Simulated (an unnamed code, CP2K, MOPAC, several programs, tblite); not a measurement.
## CsCdBr3 (P6_3/mmc) from semi-empirical methods to plane-wave DFT

CsCdBr3 (started from an entry of an open crystallographic database), relaxed with r2SCAN in the unnamed code, was computed with several methods. Space group P6_3/mmc (No. 194), hexagonal; a = 7.766 Å, c = 6.764 Å in the conventional setting, 35.33 Å³ an atom. Cs has 12 Br at 3.88–4.07 Å; Cd has 6 Br at 2.79 Å; Br has 2 Cd at 2.79 Å and 4 Cs at 3.88–4.07 Å. No spin polarisation and no zero-point or thermal motion.

Space group P6_3/mmc (No. 194). a = 7.766 Å, b = 7.766 Å, c = 6.764 Å, α = 90.00°, β = 90.00°, γ = 120.00°
```json
{"atom": "Cs", "site": "2d", "symmetry": "-6m2", "x": "0.6667", "y": "0.3333", "z": "0.2500"}
{"atom": "Cd", "site": "2a", "symmetry": "-3m.", "x": "0.0000", "y": "0.0000", "z": "0.0000"}
{"atom": "Br", "site": "6h", "symmetry": "mm2", "x": "0.1648", "y": "0.8352", "z": "0.2500"}
```

Gaps and times are for a single point on this cell; volume and bulk modulus come from each method's own relaxation or energy curve at fixed shape, which is too stiff where a cell has free coordinates or axes. Times are rough, from shared hosts (Arm Neoverse V2), and each method has its own mesh and cell size. A double dagger marks a value from a curve with shape and coordinates held. GFN1-xTB (tblite): levels, charges or heat of formation failed a check of plausibility, so no values are given. PM6 (MOPAC), PM7 (MOPAC), GFN1-xTB (tblite), GFN2-xTB (tblite) treat a cluster of cells at its zone centre, which samples few k points: where these miss a band edge, the gap comes out too large for that reason alone. Gaps from k meshes are read at a limited set of points (mesh, symmetry points, PBE's band edges), so each method's own least gap may be somewhat smaller. xTB and the PM methods were fitted mostly to molecules, and can miss a solid's gap by electronvolts. Minimal bases can be far off for gaps. d marks a direct gap, i an indirect one (no mark: not told apart), a dash a value that wasn't computed or didn't pass its checks.

```tsv
method	kind	gap (eV)	own volume (Å³/atom)	bulk modulus (GPa)	atoms computed	processor time
GFN1-xTB (tblite)	tight binding	–	–	–	80	–
GFN2-xTB (tblite)	tight binding	4.35	–	–	80	–
light PBE (260 eV and a coarse mesh)	light plane-wave	3.00 d	–	–	10	5.8 s
PM6 (MOPAC)	semi-empirical	6.37	–	–	80	–
PM7 (MOPAC)	semi-empirical	7.37	34.52‡	55‡	80	–
PBE/SZV (CP2K)	small basis	2.80 d	–	–	10	–
PBE	semilocal	2.97 d	37.37	23‡	10	40 s
PBE/DZVP (CP2K)	small basis	3.03 d	37.35‡	23‡	10	–
r2SCAN	semilocal	3.60 d	35.33	28‡	10	85 s
```

Against r2SCAN (3.60 eV) and with closed or daggered gaps left aside, the nearest gap at the points sampled is that of PBE/DZVP (CP2K) (-0.57 eV) and the farthest that of PM7 (MOPAC) (+3.77 eV). r2SCAN is only a yardstick of convenience: semilocal gaps usually lie below measured ones, which GLLB-SC and hybrids aim to mend.

Volumes against r2SCAN's: PBE +5.8 %.

Runs without a result: GLLB-SC (GPAW) (single point, out of time).

Spin-orbit coupling is left out.
